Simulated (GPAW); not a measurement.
Here is a GPAW 26.7.0 calculation.

File run.py:

```python
from ase import Atoms
from ase.dft.bandgap import bandgap
from ase.io import write
from gpaw import GPAW, PW

atoms = Atoms(['As', 'As', 'Ga', 'Ga'],
              cell=[[3.9935904432, 0.0, 0.0],
                    [-1.9967952216, 3.4585507761, 0.0],
                    [0.0, 0.0, 6.58610919]],
              scaled_positions=[[0.6666666667, 0.3333333333, 0.8740159],
                                [0.3333333333, 0.6666666667, 0.3740159],
                                [0.6666666667, 0.3333333333, 0.4999841],
                                [0.3333333333, 0.6666666667, 0.9999841]],
              pbc=True)

calc = GPAW(mode=PW(500),
            xc='GLLBSC',
            kpts={'size': (6, 6, 4), 'gamma': True},
            occupations={'name': 'fermi-dirac', 'width': 0.05},
            nbands=18,
            convergence={'density': 1e-05, 'energy': 1e-05},
            maxiter=80,
            txt='gpaw.txt')
atoms.calc = calc
energy = atoms.get_potential_energy()
calc.write('gs.gpw')
write('result.traj', atoms)
print('Fermi level:', round(calc.get_fermi_level(), 4), 'eV')
print(f'Gap: {bandgap(calc)[0]:.4f} eV, direct: {bandgap(calc, direct=True)[0]:.4f} eV')
```

Potentials or basis: the program's PAW data sets (release 1.2.1) made for this functional, pw.

Launch:

```sh
$ OMP_NUM_THREADS=1 python run.py
```

(1) Estimate the band gap on the k mesh, Kohn-Sham part alone.

Results:

(1) 0.74 eV, direct.

Caveat: a model potential gives levels but no total energy.

The GLLB-SC single point behind this (4 atoms in its input) took 23 s (wall time) on one thread of Arm Neoverse V2. The host was shared, so the time is rough.
